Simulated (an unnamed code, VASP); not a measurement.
**Li: VASP beside the unnamed code**

```xyz
1
Lattice="0.0000 2.2020 2.2020 2.2020 0.0000 2.2020 2.2020 2.2020 0.0000" Properties=species:S:1:pos:R:3 pbc="T T T"
Li    0.0000    0.0000    0.0000
```

This isn't the form of Li at room conditions, which is bcc.

Alike in both runs: task relaxation of cell and atoms; functional BLYP; dispersion D3(BJ); k mesh 13 × 13 × 13; no spin polarisation.

|  | VASP | unnamed code |
| --- | --- | --- |
| version | VASP 6.6.1 | unnamed code |
| potentials or method | VASP PAW PBE potentials, release 64 (Li_sv) | plane waves, PAW |
| plane-wave cutoff (eV) | 600 | 420 |
| occupations | methfessel-paxton of order 1, width 0.1 eV | methfessel-paxton of order 1 |
| valence electrons in the cell | 3 | 3 |

```csv
,VASP,unnamed code,unnamed code less VASP
relaxed volume (Å³/atom),15.55,15.60,+0.050
relaxed cell length with the largest relative difference (Å),2.802,2.805,+0.0030
energy change over the relaxation (meV/atom),-79,-75,+3.8
```

Caveats: the cutoff is under 1.25 times the usual one of these potentials, so pressure, stress and relaxed cells hold a basis-set (Pulay) error (VASP); the volume moved by over 15 % (VASP); the PAW data sets were made with another functional, which shifts forces and pressure a little (VASP); the volume moved by -27 % from the deposited cell, more than functionals usually miss; pairwise dispersion overbinds metals, which lowers pressure and volume.
